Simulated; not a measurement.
These are results of an electronic-structure code, DFT PBE, scalar-relativistic, plane waves, PAW, not measurements. All cells share a 420 eV cutoff and Γ-centred k meshes spaced at most about 0.3 Å⁻¹ (about 0.25 or finer for metals, 2π included). Spin is collinear in cells that carry moments; the others ran without spin or lost their moments.

Each guess is relaxed in cell and atoms at zero pressure, on a coarse mesh first where it starts far from rest and then on a converged one. The steps can't lower the symmetry of the start, but it can rise. Energies are static (0 K, no zero-point motion).

This guess for Ti₂Ga isn't its lowest structure:

```
Ti Ga
1.0
     4.26691    0.00000    0.00000
    -2.13346    3.69525    0.00000
     0.00000    0.00000    5.87251
Ti Ga
4 2
Direct
  0.33333 0.66667 0.66832
  0.33333 0.66667 0.33168
  0.66667 0.33333 0.33168
  0.66667 0.33333 0.66832
  0.33333 0.66667 0.00000
  0.66667 0.33333 0.00000
```

Question: Where does the relaxation end?

Answer: P6/mmm at 15.4 Å³/atom → P6/mmm at 23.6 Å³/atom. Conventional cell: a = 4.552 Å, c = 7.901 Å. Ti has 4 Ti at 2.57–2.63 Å and 1 Ga at 2.66 Å; Ga has 3 Ga at 2.63 Å and 2 Ti at 2.66 Å.

```cif
data_structure
_symmetry_space_group_name_H-M 'P6/mmm'
_symmetry_Int_Tables_number 191
_cell_length_a 4.5520
_cell_length_b 4.5520
_cell_length_c 7.9008
_cell_angle_alpha 90.000
_cell_angle_beta 90.000
_cell_angle_gamma 120.000
_cell_volume 141.78
loop_
_atom_site_label
_atom_site_type_symbol
_atom_site_symmetry_multiplicity
_atom_site_Wyckoff_symbol
_atom_site_fract_x
_atom_site_fract_y
_atom_site_fract_z
_atom_site_occupancy
Ti1 Ti 4 h 0.33333 0.66667 0.66274 1
Ga1 Ga 2 c 0.33333 0.66667 0.00000 1
```

Question: Compare it with the lowest Ti₂Ga structure at this level.

Answer: It lies 1.40 eV/atom above the lowest of the 7 forms computed, a structure that the Crystallography Open Database (COD) lists, of the Ni2In type. Space group P6_3/mmc (No. 194), hexagonal, a = 4.530 Å, c = 5.471 Å. Ti on a site of symmetry -6m2 is surrounded by 5 Ga at 2.62–2.74 Å and 6 Ti at 2.95 Å; Ti on a site of symmetry -3m has 2 Ti at 2.74 Å, 6 Ga at 2.95 Å and 6 Ti at 2.95 Å; Ga has 5 Ti at 2.62–2.74 Å and 6 Ti at 2.95 Å. That form has 16.2 Å³/atom and no gap on its mesh, nor has the guess's end. Counting all near atoms (those within 1.25 times the shortest distance at each site; a slash parts the counts of unlike sites), the guess's end has Ti 5, Ga 5 and the lowest form has Ti 11/14, Ga 11.

The magnetic state reached may not be the lowest. Some types were kept out of the candidates beforehand, so the set may lack a known form.
